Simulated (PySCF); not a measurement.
# C2OH4 in PySCF: settings compared

One molecule, C2OH4, is run at these levels: PBE, M06-2X, revTPSS+D4; tasks: atomic charges.

All numbers are computed with PySCF 2.14.0; they aren't measurements. Logs are shortened: lines on timing, memory, paths and dates and some standing lists are left out, and cuts for length are marked.

**1. The molecule as given**

The cell holds a molecule in a box, 7 atoms: a = 12.000 Å, b = 11.000 Å, c = 12.000 Å, α = 90.00°, β = 90.00°, γ = 90.00°.

**2. Atomic charges, PBE**

run.py reads:

```python
import json
import numpy as np
from pyscf.pbc import gto, scf, dft, df
from pyscf.pbc.tools import pyscf_ase
from ase.io import read

atoms = read('H4C2O.cif')
cell = pyscf_ase.cell_from_ase(atoms)
cell.basis = 'def2-svp'
cell.exp_to_discard = 0
cell.precision = 1e-08
cell.max_memory = 2520  # MB
cell.verbose = 4
cell.build()

res = {}
kpts = cell.make_kpts([1, 1, 1])
mf = dft.KRKS(cell, kpts, xc='pbe')
mf = mf.density_fit()
mf.with_df._cderi_to_save = 'cderi.h5'
mf.with_df.build(j_only=False)
mf.conv_tol = 1e-07
mf.max_cycle = 60

mf.kernel()
res.update(converged=bool(mf.converged), e_tot=mf.e_tot, nelec=cell.nelectron, nao=cell.nao, mesh=list(map(int, cell.mesh)), a=cell.lattice_vectors().tolist(), coords=cell.atom_coords().tolist(),
           mo_energy=[np.real(x).tolist() for x in mf.mo_energy], mo_occ=[np.real(x).tolist() for x in mf.mo_occ])
res.update(kpts=cell.get_scaled_kpts(kpts).tolist())
res['parts'] = {k: float(np.real(v)) for k, v in mf.scf_summary.items() if np.isscalar(v)}
json.dump(res, open('results.json', 'w'))
if not mf.converged:
    raise SystemExit('SCF not converged')

print('levels (eV)')
for i, kp in enumerate(res['kpts'][:40]):
    print('k %7.4f %7.4f %7.4f  ' % tuple(kp), ' '.join('%.3f' % (x * 27.211386) for x in res['mo_energy'][i][:17]))

# Mulliken populations
dm, s = np.asarray(mf.make_rdm1()), np.asarray(mf.get_ovlp())
sites = cell.aoslice_by_atom()[:, 2:]
tot = np.einsum('kij,kji->i', dm, s).real / len(kpts)
res['mulliken'] = [cell.atom_charge(i) - tot[a0:a1].sum() for i, (a0, a1) in enumerate(sites)]
print('Mulliken charges', np.round(res['mulliken'], 5))
res['meta_lowdin'] = mf.mulliken_meta()[1].tolist()

# density on a uniform mesh
grids = dft.gen_grid.UniformGrids(cell)
grids.mesh = [61, 57, 61]
grids.build()
ni = dft.numint.KNumInt()
rho = [ni.get_rho(cell, x, grids, kpts) for x in [dm]]
np.save('rho.npy', np.reshape(rho, (-1, *grids.mesh)))
res['done'] = True
json.dump(res, open('results.json', 'w'))
```

H4C2O.cif reads:

```cif
data_H4C2O
_cell_length_a 12.00000000
_cell_length_b 11.00000000
_cell_length_c 12.00000000
_cell_angle_alpha 90.00000000
_cell_angle_beta 90.00000000
_cell_angle_gamma 90.00000000
_space_group_name_H-M_alt 'P1'
_space_group_name_Hall 'P 1'
_space_group_IT_number 1
loop_
_space_group_symop_operation_xyz
'x,y,z'
loop_
_atom_site_label
_atom_site_type_symbol
_atom_site_symmetry_multiplicity
_atom_site_Wyckoff_symbol
_atom_site_fract_x
_atom_site_fract_y
_atom_site_fract_z
_atom_site_occupancy
C1 C 1 a 0.4433000000 0.4590318200 0.4765416700 1
C2 C 1 a 0.5478416700 0.4987681800 0.5266000000 1
O1 O 1 a 0.4653500000 0.5838954500 0.4946583300 1
H1 H 1 a 0.4420750000 0.4306863600 0.3897750000 1
H2 H 1 a 0.3788083300 0.4199227300 0.5290916700 1
H3 H 1 a 0.5600916700 0.4888227300 0.6158916700 1
H4 H 1 a 0.6233583300 0.4995863600 0.4765750000 1
```

Potentials or basis: def2-svp (all-electron).

Command:

```
OMP_NUM_THREADS=2 python -u run.py > log
```

What it wrote:

```text
Discarded 0 diffused primitive functions, 0 contracted functions

PySCF version 2.14.0

[INPUT] verbose = 4
[INPUT] num. atoms = 7
[INPUT] num. electrons = 24
[INPUT] charge = 0
[INPUT] spin (= nelec alpha-beta = 2S) = 0
[INPUT] symmetry False subgroup None
[INPUT] Mole.unit = angstrom
[INPUT] Symbol           X                Y                Z      unit          X                Y                Z       unit  Magmom
[INPUT]  1 C      5.319600000000   5.049350020000   5.718500040000 AA   10.052587092236   9.541888644867  10.806398918914 Bohr   0.0
[INPUT]  2 C      6.574100040000   5.486449980000   6.319200000000 AA   12.423248591092  10.367887858325  11.941557326352 Bohr   0.0
[INPUT]  3 O      5.584200000000   6.422849950000   5.935899960000 AA   10.552608624796  12.137427344676  11.217225227217 Bohr   0.0
[INPUT]  4 H      5.304900000000   4.737549960000   4.677300000000 AA   10.024808118205   8.952671925844   8.838816002428 Bohr   0.0
[INPUT]  5 H      4.545699960000   4.619150030000   6.349100040000 AA    8.590127968846   8.728928484976  11.998060213065 Bohr   0.0
[INPUT]  6 H      6.721100040000   5.377050030000   7.390700040000 AA   12.701038331403  10.161151914784  13.966398944412 Bohr   0.0
[INPUT]  7 H      7.480299960000   5.495449960000   5.718900000000 AA   14.135718253995  10.384895355652  10.807154733775 Bohr   0.0

nuclear repulsion = 39.1311123009154
number of shells = 30
number of NR pGTOs = 100
number of NR cGTOs = 62
basis = def2-svp
ecp = {}
lattice vectors  a1 [22.676713495, 0.000000000, 0.000000000]
                 a2 [0.000000000, 20.786987370, 0.000000000]
                 a3 [0.000000000, 0.000000000, 22.676713495]
dimension = 3
low_dim_ft_type = None
Cell volume = 10689.4
exp_to_discard = 0
rcut = 19.991357747059048 (nimgs = [1 1 1])
precision = 1e-08
pseudo = None
ke_cutoff = 151878.38876179158
    = [3981 3649 3981] mesh (57830669289 PWs)

******** <class 'pyscf.pbc.df.df.GDF'> ********
auxbasis = def2-universal-jfit
exp_to_discard = 0
len(kpts) = 1
Drop 0 primitive fitting functions
make aux basis, num shells = 65, num cGTOs = 191
auxcell.rcut 15.069934447113994

******** <class 'pyscf.pbc.df.rsdf_builder._RSGDFBuilder'> ********
mesh = [35 31 35] (37975 PWs)
ke_cutoff = 10.278486144746037
omega = 0.3880199724974402
exclude_d_aux = True
exclude_dd_block = True
j2c_eig_always = False
has_long_range = True

******** <class 'pyscf.pbc.dft.krks.KRKS'> ********
method = KRKS
initial guess = minao
damping factor = 0
level_shift factor = 0
DIIS = <class 'pyscf.scf.diis.CDIIS'>
diis_start_cycle = 1
diis_space = 8
diis_damp = 0
SCF conv_tol = 1e-07
SCF conv_tol_grad = None
SCF max_cycles = 60
direct_scf = True
direct_scf_tol = 1e-13

******** PBC SCF flags ********
N kpts = 1
Exchange divergence treatment (exxdiv) = ewald
    madelung (= occupied orbital energy shift) = 0.1284725335167638
    Total energy shift due to Ewald probe charge = -1/2 * Nelec*madelung = -1.5416704022
DF object = <pyscf.pbc.df.df.GDF object>
XC functionals = pbe
small_rho_cutoff = 0
radial grids:
    Treutler-Ahlrichs [JCP 102, 346 (1995); DOI:10.1063/1.469408] (M4) radial grids

becke partition: Becke, JCP 88, 2547 (1988); DOI:10.1063/1.454033
pruning grids: <function nwchem_prune>
grids dens level: 3
symmetrized grids: False
atomic radii adjust function: <function treutler_atomic_radii_adjust>
Set gradient conv threshold to 0.000316228

******** <class 'pyscf.pbc.df.rsdf_builder._RSNucBuilder'> ********
mesh = [41 39 41] (65559 PWs)
ke_cutoff = 15.35428177178112
omega = 0.49358133991954745
exclude_d_aux = False
exclude_dd_block = True
j2c_eig_always = False
has_long_range = True
tot grids = 81550
cell vol = 10689.3618  sum(weights) = 10864.1263
nelec by numeric integration = 24.000014388847518
init E= -153.817690960933
  HOMO = -0.32532853577  LUMO = 0.00732326178047  gap/eV = 9.05192
nelec by numeric integration = 24.00001034265688
cycle= 1 E= -153.422482965471  delta_E= 0.395  |g|= 0.552  |ddm|= 2.64
  HOMO = -0.0637815722601  LUMO = 0.0646892816765  gap/eV = 3.49587
nelec by numeric integration = 24.000016753020475
cycle= 2 E= -153.169532436613  delta_E= 0.253  |g|= 1.24  |ddm|= 1.85
  HOMO = -0.208205704623  LUMO = 0.0668177743573  gap/eV = 7.48377
nelec by numeric integration = 24.000012348645484
cycle= 3 E= -153.482931045947  delta_E= -0.313  |g|= 0.111  |ddm|= 1.38
  HOMO = -0.21348368493  LUMO = 0.0587162927294  gap/eV = 7.40694
nelec by numeric integration = 24.00001224917624
cycle= 4 E= -153.485330316942  delta_E= -0.0024  |g|= 0.0502  |ddm|= 0.129
  HOMO = -0.208812554685  LUMO = 0.0603915845248  gap/eV = 7.32542
nelec by numeric integration = 24.000012339524616
cycle= 5 E= -153.485937774607  delta_E= -0.000607  |g|= 0.00803  |ddm|= 0.0519
  HOMO = -0.209332452385  LUMO = 0.0603650931683  gap/eV = 7.33884
nelec by numeric integration = 24.000012322848235
cycle= 6 E= -153.485951420254  delta_E= -1.36e-05  |g|= 0.000518  |ddm|= 0.00622
  HOMO = -0.209356944689  LUMO = 0.0603978231656  gap/eV = 7.34040
nelec by numeric integration = 24.000012322124242
cycle= 7 E= -153.485951488539  delta_E= -6.83e-08  |g|= 5.41e-05  |ddm|= 0.000701
  HOMO = -0.20937669157  LUMO = 0.0603920393408  gap/eV = 7.34078
nelec by numeric integration = 24.000012321757126
Extra cycle  E= -153.485951487537  delta_E= 1e-09  |g|= 8.56e-05  |ddm|= 0.00014
converged SCF energy = -153.485951487537
levels (eV)
k  0.0000  0.0000  0.0000   -510.411 -270.366 -270.362 -26.622 -16.006 -15.174 -12.305 -11.516 -9.473 -8.957 -7.259 -5.697 1.643 1.970 2.449 2.629 2.803
Mulliken charges [ 0.07669  0.07639 -0.30135  0.03711  0.03721  0.03696  0.03698]
 ** Mulliken pop on meta-lowdin orthogonal AOs **
 ** Mulliken pop  **
pop of  0 C 1s            1.99982
pop of  0 C 2s            0.97825
pop of  0 C 3s            0.00797
pop of  0 C 2px           1.06706
pop of  0 C 2py           0.81678
pop of  0 C 2pz           1.11496
pop of  0 C 3px           0.00584
pop of  0 C 3py           0.00856
pop of  0 C 3pz           0.00705
pop of  0 C 3dxy          0.00275
pop of  0 C 3dyz          0.00262
pop of  0 C 3dz^2         0.00183
pop of  0 C 3dxz          0.00127
pop of  0 C 3dx2-y2       0.00204
pop of  1 C 1s            1.99982
pop of  1 C 2s            0.97823
pop of  1 C 3s            0.00798
pop of  1 C 2px           0.95905
pop of  1 C 2py           0.93691
pop of  1 C 2pz           1.10305
pop of  1 C 3px           0.00993
pop of  1 C 3py           0.00400
pop of  1 C 3pz           0.00750
pop of  1 C 3dxy          0.00201
pop of  1 C 3dyz          0.00129
pop of  1 C 3dz^2         0.00202
pop of  1 C 3dxz          0.00265
pop of  1 C 3dx2-y2       0.00255
pop of  2 O 1s            1.99992
pop of  2 O 2s            1.71258
pop of  2 O 3s            0.00646
pop of  2 O 2px           1.44633
pop of  2 O 2py           1.38247
pop of  2 O 2pz           1.80299
pop of  2 O 3px           0.00331
pop of  2 O 3py           0.00214
pop of  2 O 3pz           0.00322
pop of  2 O 3dxy          0.00234
pop of  2 O 3dyz          0.00186
pop of  2 O 3dz^2         0.00147
pop of  2 O 3dxz          0.00039
pop of  2 O 3dx2-y2       0.00259
pop of  3 H 1s            0.88888
pop of  3 H 2s            0.00909
pop of  3 H 2px           0.00017
pop of  3 H 2py           0.00025
pop of  3 H 2pz           0.00111
pop of  4 H 1s            0.88885
pop of  4 H 2s            0.00909
pop of  4 H 2px           0.00069
pop of  4 H 2py           0.00030
pop of  4 H 2pz           0.00054
pop of  5 H 1s            0.88899
pop of  5 H 2s            0.00908
pop of  5 H 2px           0.00020
pop of  5 H 2py           0.00018
pop of  5 H 2pz           0.00114
pop of  6 H 1s            0.88898
pop of  6 H 2s            0.00908
pop of  6 H 2px           0.00080
pop of  6 H 2py           0.00020
pop of  6 H 2pz           0.00053
 ** Mulliken atomic charges  **
charge of    0C =     -0.01680
charge of    1C =     -0.01698
charge of    2O =     -0.36807
charge of    3H =      0.10050
charge of    4H =      0.10053
charge of    5H =      0.10040
charge of    6H =      0.10041
```

Run time: 27 s. Hardware: 2 threads of Intel Xeon at 2.50GHz (Skylake/Cascade Lake), shared host; peak memory 1.9 GiB.

What came out:

* Free energy: -4176.5655 eV
* Gap between the frontier levels: 7.34 eV
* Meta-löwdin charges: C -0.02; O -0.37; H +0.10 e

Levels at points of the mesh, in eV from the valence-band top:
| k point | band 9 | band 10 | band 11 | band 12 | band 13 | band 14 | band 15 | band 16 |
| --- | --- | --- | --- | --- | --- | --- | --- | --- |
| (0.00, 0.00, 0.00) | -3.78 | -3.26 | -1.56 | 0.00 | 7.34 | 7.67 | 8.15 | 8.33 |

Caveat: this is a molecule in a periodic box at the Γ point, so its band gap is the HOMO-LUMO gap; population charges move with the basis; the basis of atomic orbitals isn't converged, which shifts pressures, moduli and gaps.

**3. Atomic charges, M06-2X**

Edit run.py of step 2 so:

```diff
@@ -17,6 +17,5 @@
 kpts = cell.make_kpts([1, 1, 1])
-mf = dft.KRKS(cell, kpts, xc='pbe')
+mf = dft.KRKS(cell, kpts, xc='m062x', exxdiv='ewald')
 mf = mf.density_fit()
-mf.with_df._cderi_to_save = 'cderi.h5'
-mf.with_df.build(j_only=False)
+mf.with_df._cderi = 'cderi.h5'  # three-centre integrals saved by an earlier run on this cell, basis and mesh
 mf.conv_tol = 1e-07
@@ -44,10 +43,2 @@
 res['meta_lowdin'] = mf.mulliken_meta()[1].tolist()
-
-# density on a uniform mesh
-grids = dft.gen_grid.UniformGrids(cell)
-grids.mesh = [61, 57, 61]
-grids.build()
-ni = dft.numint.KNumInt()
-rho = [ni.get_rho(cell, x, grids, kpts) for x in [dm]]
-np.save('rho.npy', np.reshape(rho, (-1, *grids.mesh)))
 res['done'] = True
```

H4C2O.cif is that of step 2.

Potentials or basis: def2-svp (all-electron).

Command:

```
OMP_NUM_THREADS=2 python -u run.py > log
```

Wall time 19 s (2 threads of Intel Xeon at 2.50GHz (Skylake/Cascade Lake), shared host); peak memory 1.9 GiB.

It converged, with:

```yaml
Free_energy: -4179.7301 eV
Gap_between_the_frontier_levels: 12.56 eV
Meta-löwdin_charges: C -0.00; O -0.40; H +0.10 e
```

Levels at points of the mesh, in eV from the valence-band top:
```csv
k point,band 9,band 10,band 11,band 12,band 13,band 14,band 15,band 16
"(0.00, 0.00, 0.00)",-3.28,-2.76,-0.83,0.00,12.56,13.31,13.44,14.08
```

Caveat: this is a molecule in a periodic box at the Γ point, so its band gap is the HOMO-LUMO gap; population charges move with the basis; the basis of atomic orbitals isn't converged, which shifts pressures, moduli and gaps.

**4. Atomic charges, revTPSS+D4**

Edit run.py of step 3 so:

```diff
@@ -16,4 +16,9 @@
 res = {}
+from pyscf.dispersion import dftd4
+d = dftd4.DFTD4Dispersion(cell, xc='revtpss', atm=True).get_dispersion(grad=True)
+print('dispersion energy = %.10f' % d['energy'])
+res['e_disp'] = float(d['energy'])
+
 kpts = cell.make_kpts([1, 1, 1])
-mf = dft.KRKS(cell, kpts, xc='m062x', exxdiv='ewald')
+mf = dft.KRKS(cell, kpts, xc='MGGA_X_REVTPSS,MGGA_C_REVTPSS')
 mf = mf.density_fit()
```

H4C2O.cif is that of step 3.

Command:

```
OMP_NUM_THREADS=2 python -u run.py > log
```

It took 20 s on 2 threads of Intel Xeon at 2.50GHz (Skylake/Cascade Lake), shared host; peak memory 1.9 GiB.

The run converged. Its results:

- Free energy: -4181.1637 eV
- Gap between the frontier levels: 7.96 eV
- Meta-löwdin charges: C +0.01; O -0.38; H +0.09 e
- Dispersion energy per atom: -0.011 eV

Levels at points of the mesh, in eV from the valence-band top:
| k point | band 7 | band 8 | band 9 | band 10 | band 11 | band 12 | band 13 | band 14 | band 15 | band 16 |
| --- | --- | --- | --- | --- | --- | --- | --- | --- | --- | --- |
| (0.00, 0.00, 0.00) | -6.72 | -5.83 | -3.64 | -3.43 | -1.40 | 0.00 | 7.96 | 8.27 | 8.75 | 8.93 |

Caveat: this is a molecule in a periodic box at the Γ point, so its band gap is the HOMO-LUMO gap; the energy listed adds the dispersion energy to the SCF energy of the log; population charges move with the basis; the basis of atomic orbitals isn't converged, which shifts pressures, moduli and gaps.

**5. The runs side by side**

```tsv
level	exxdiv	three-centre integrals	three-body dispersion term	gap on the mesh (eV)
PBE	-	-	-	7.34
M06-2X	ewald	read from an earlier run's file	-	12.56
revTPSS+D4	-	read from an earlier run's file	yes	7.96
```

Alike in all rows: task atomic charges; potentials or basis def2-svp (all-electron); no spin polarisation; cell as given; k mesh 1 × 1 × 1; smearing fixed.

Caveats: this is a molecule in a periodic box at the Γ point, so its band gap is the HOMO-LUMO gap; the basis of atomic orbitals isn't converged, which shifts pressures, moduli and gaps.

Absolute energies hang on the potentials; compare differences alone.
